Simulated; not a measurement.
Crystal: BaFeO3.

```xyz
5
Lattice="4.0200 0.0000 0.0000 0.0000 4.0200 0.0000 0.0000 0.0000 4.0200" Properties=species:S:1:pos:R:3 pbc="T T T"
Ba    0.0000    0.0000    0.0000
Fe    2.0100    2.0100    2.0100
O     2.0100    0.0000    2.0100
O     0.0000    2.0100    2.0100
O     2.0100    2.0100    0.0000
```

A run of the program on this cell left the log below. Logs are shortened: lines on timing, memory, paths and dates and some standing lists are left out, and cuts for length are marked.

```text
Warning: RAYON_NUM_THREADS=2 ignored (pool sized by the plan → 2); use --threads N
Engine: dft, x86_64-unknown-linux-gnu
Pseudopotentials: kind: paw
Pseudopotential: Ba, paw, valence charge 10, recommended cutoff 420 eV (normal), Ba.paw
Pseudopotential: Fe, paw, valence charge 16, recommended cutoff 420 eV (normal), Fe.paw
Pseudopotential: O, paw, valence charge 6, recommended cutoff 420 eV (normal), O.paw
Functional definition: BLYP
  parameter beta = 0.0042
  parameter a = 0.04918
  parameter b = 0.132
  parameter c = 0.2533
  parameter d = 0.349
  exchange = b88_x(beta = beta)
  correlation = lyp_c(a = a, b = b, c = c, d = d)
Crystal: 5 atoms, lattice volume = 64.965 Å³
Basis set: ecut = 420 eV, 1309 PW (Γ), exchange–correlation on 54×54×54 points (8 copies of the dense FFT grid, shifted against one another)
Bands: 29, of which v1, the nominal top of the filled ones, is band 22 counted from 1 (21 counted from 0)
Symmetry: 48 space group operations
Space group: Pm-3m (ITA 221), of the structure as read, at distance tolerance 4.0e-5 Å
Magnetic group: BNS 221.92 (UNI 1594), of the structure as read, at distance tolerance 4.0e-5 Å
k-points: 20 of 343
Non-local potential: Ba, projectors of the file, l = 0: 3, l = 1: 2, l = 2: 2, l = 3: 2
Non-local potential: Fe, projectors of the file, l = 0: 3, l = 1: 2, l = 2: 3, l = 3: 1
Non-local potential: O, projectors of the file, l = 0: 2, l = 1: 2, l = 2: 1
PAW form: soft (Blöchl's): semilocal exchange-correlation on the pseudo side does not see the compensation charge
PAW frozen core: Ba, regenerated for the run's functional, and the local potential with it (the file was generated under x = pbe(κ = 0.804, μ = 0.2195149727645171), c = pbe(β = 0.06672455060314922))
PAW frozen core: Fe, regenerated for the run's functional, and the local potential with it (the file was generated under x = pbe(κ = 0.804, μ = 0.2195149727645171), c = pbe(β = 0.06672455060314922))
PAW frozen core: O, regenerated for the run's functional, and the local potential with it (the file was generated under x = pbe(κ = 0.804, μ = 0.2195149727645171), c = pbe(β = 0.06672455060314922))
PAW one-centre angular grid: Ba, 194 points (default); XC on 64 Gauss nodes
PAW one-centre angular grid: Fe, 590 points (default); XC on 64 Gauss nodes
PAW one-centre angular grid: O, 110 points (default); XC on 64 Gauss nodes
Initial density: superposition of atomic densities (chi_scale 0.1, normalization cell, long waves kept (reshape's long-wave potential 0.00 eV rms))
Starting moments: Σ|m| = 3 μB on 1 of 5 sites
Initial wavefunctions: pseudopotential atomic-orbital guess
Functional: x = b88, c = lyp
SCF iter   1: F=—  HF=-12167.656664 eV  |F-HF|=—  |Δ(HF+E_count)|=         —  Δρ=4.27e-2 (↑4.18e-2 ↓4.27e-2)  dr2=2.25e0  dr2_m=5.64e-1  M=3.564 μB ∫|m|=3.620 μB  β_m=0.30  ethr=3.10e-3  ⟨swp⟩=10.2  Hψ=6441  notcnv=0
[... 67 lines left out ...]
SCF converged after 9 iterations
Magnetization: 3.8339 μB (23.9170 up, 20.0830 down)
Absolute magnetization: 3.8889 μB (∫|ρ↑−ρ↓|, with the PAW one-centre terms)
Spin contamination: 0.0657 ħ² per cell (⟨S²⟩ above its minimum at these occupations)
Per-site moments (μB) at R_I (Å): [(0.01318760409964016, 1.1708201684052844), (2.9509188167471927, 0.8278948806293521), (0.19158433234952005, 0.8278948806293521), (0.19158433234951938, 0.8278948806293521), (0.19158433234951988, 0.8278948806293521)]
Free energy (F): -12167.057686 eV
Harris-Foulkes:  -12167.057686 eV  (|F-HF|=5.46e-12)
Internal energy: -12167.051935 eV  (E = F + TS)
E sigma→0 (E₀):  -12167.054811 eV
Entropy (-TS):   -0.005752 eV (-1.150 meV/atom)
Fermi energy:    10.561361 eV
--- Per-component energies (eV) ---
  E_band       = -308.479400
  E_kinetic    = 1033.029812
  E_local      = -4224.688981  (includes V_loc(G=0)·N_el)
  E_nonlocal   = 421.349310
  E_hartree    = 1728.195447
  E_xc         = -500.401190
  E_vxc        = -559.611030  (∫ρ·V_xc dr)
  E_paw        = -7102.043429  (= ΣΔE_a)
  E_vpaw       = -434.957009  (= ΣTr[D̂ρ^β])
  E_aug_tail   = 0.007739  (compensation charges beyond the density's cutoff)
  E_ewald      = -3522.599269
  E_core_change = 0.098626  (= ΣΔE_core)
  E_smearing   = -0.005752  (= −TS)
  E_closure    = 0.000000  (closes the sum)
  Σ components = -12167.057686   (vs F -12167.057686, Δ=0.00e0)
--- Forces (eV/Å), atoms counted from 1 ---
  atom   1  Ba     0.00000000    -0.00000000    -0.00000000
  atom   2  Fe     0.00000000    -0.00000000    -0.00000000
  atom   3  O     -0.00000000     0.00000000    -0.00000000
  atom   4  O      0.00000000     0.00000000     0.00000000
  atom   5  O     -0.00000000    -0.00000000    -0.00000000
  max |Σ_I F_I| component: 1.79e-29 eV/Å
--- Stress (GPa, compression-positive) ---
       -0.030446      -0.000000       0.000000
       -0.000000      -0.030446       0.000000
        0.000000       0.000000      -0.030446
  P = ⅓ Tr σ = -0.0304 GPa (-0.304 kbar)
--- Relaxed structure (3 steps of the walk, 3 accepted, 1 SCFs on fresh bases) ---
  F+E_penalty+E_count = -12167.05768645 eV   max|allowed force component| = 1.746e-29 eV/Å   (the final SCF, on the basis selected at the relaxed cell)
  cell:  # Å, volume = 64.6761 Å³
    - [4.014035784869586, 1.0271939835225477e-33, 0.0]
    - [1.0271939835225477e-33, 4.014035784869586, 0.0]
    - [0.0, 0.0, 4.014035784869586]
  atoms:
    - { symbol: Ba, position: [-8.265499250308518e-37, -6.939900310416574e-38, -3.742867584916567e-38] }
    - { symbol: Fe, position: [0.5, 0.5, 0.5] }
    - { symbol: O, position: [0.5, 2.4172686480820847e-38, 0.5] }
    - { symbol: O, position: [2.3392922404138463e-37, 0.5, 0.5] }
    - { symbol: O, position: [0.5, 0.5, 9.357168963312655e-39] }
```

Question: What input gives this log?

Answer: Relaxation of cell and atoms with BLYP, collinear spin, ferromagnetic start. The files as run (others can give the same):

input.yaml
```yaml
crystal:
  lattice:
    - [4.02, 0.0, 0.0]
    - [0.0, 4.02, 0.0]
    - [0.0, 0.0, 4.02]
  atoms:
    - { symbol: Ba, position: [0.0, 0.0, 0.0] }
    - { symbol: Fe, position: [0.5, 0.5, 0.5], spin: 3.0 }
    - { symbol: O, position: [0.5, 0.0, 0.5] }
    - { symbol: O, position: [0.0, 0.5, 0.5] }
    - { symbol: O, position: [0.5, 0.5, 0.0] }
hamiltonian:
  xc: blyp
  pseudopotentials: { kind: paw }
magnetization:
  spin_polarized: true
kpoints:
  mp_grid: { grid: [7, 7, 7] }
scf:
  occupations: { method: fermi_dirac, width: 0.05 }
output:
  forces: true
  stress: true
relax:
  f_tol: 0.01
  max_steps: 40
  cell: { stress_tol: 0.05 }
```

Potentials or basis: built-in PAW.
Command:
```sh
$ dft run input.yaml --threads 2 --pin off --max-ram 5632MiB --backend cpu --events-out ev --progress --plain --runs-dir out
```

Caveat: the plane-wave basis is chosen anew once the cell has moved, so the energies of steps on either side of that aren't comparable; the pressure holds a Pulay correction of +0.6 GPa for the finite cutoff; a cell with one magnetic atom can't hold antiferromagnetic order, which such compounds often take; the PAW data sets come from PBE, with cores solved anew for the run's functional, which leaves a small shift of forces and pressure.

Time and hardware: the BLYP cell relaxation behind this (5 atoms in its input) took 9.5 s of wall time on 2 threads of Intel Xeon Platinum 8488C (Sapphire Rapids), with a peak memory of 0.47 GiB. The host was shared with other jobs. The program was a development build.
